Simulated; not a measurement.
Cd2SeS: what symmetry allows forces and stress to be

```xyz
4
Lattice="4.0427 0.0000 0.0000 -2.0213 3.5011 0.0000 0.0000 0.0000 7.2228" Properties=species:S:1:pos:R:3 pbc="T T T"
Cd    0.0000    0.0000    3.3144
Cd    0.0000    2.3340   -0.1843
Se    0.0000    2.3340    4.8910
S     0.0000    0.0000    0.9929
```

These are results of DFT PBE, scalar-relativistic, plane waves, PAW, not measurements.

Plane waves to 420 eV, a k mesh through Γ of 9×9×6 on the computed 4-atom cell and Gaussian smearing (0.05 eV); no spin polarisation.

This distorted cell has space group P3m1, with 6 operations.

Question: Without a calculation: in which directions can each atom feel a force?

Answer: A force must be left unchanged by every operation that keeps its atom in place, so it lies in the space that those operations leave fixed. Atoms that the group maps onto each other feel forces of one size.
```csv
atom,site symmetry,operations at the site,equivalent to atom,allowed force (Cartesian)
Cd1,3m.,6,1,"along (0.00, 0.00, 1.00)"
Cd2,3m.,6,2,"along (0.00, 0.00, 1.00)"
Se3,3m.,6,3,"along (0.00, 0.00, 1.00)"
S4,3m.,6,4,"along (0.00, 0.00, 1.00)"
```

That leaves 4 independent force components of 12, tied by 1 condition that the forces sum to zero, so 3 remain. A relaxation in this cell that keeps the symmetry moves the atoms in these directions alone.

Question: And the stress tensor?

Answer: It must be invariant under the point group, which leaves 2 independent components: yz, xz, xy vanish; xx = yy.

Question: Do the computed values obey this?

Answer: Yes. Forces (eV/Å):
```
Cd1  0.000  0.000  2.196
Cd2  0.000  0.000  6.513
Se3  0.000  0.000 -7.680
S4   0.000  0.000 -1.029
```

Stress (GPa, compression positive, xx yy zz yz xz xy): 1.46 1.46 23.40 0.00 0.00 0.00. The program imposes the same operations on density, forces and stress, so this confirms the analysis and is no independent test of the calculation.

The PBE single point behind this (4 atoms in its input) needed 39 s on one thread (processor not recorded). Launch command: `dft run input.yaml --threads 1 --pin off --max-ram 1331MiB --backend cpu --events-out ev --progress --plain --runs-dir out`. The program was a development build.
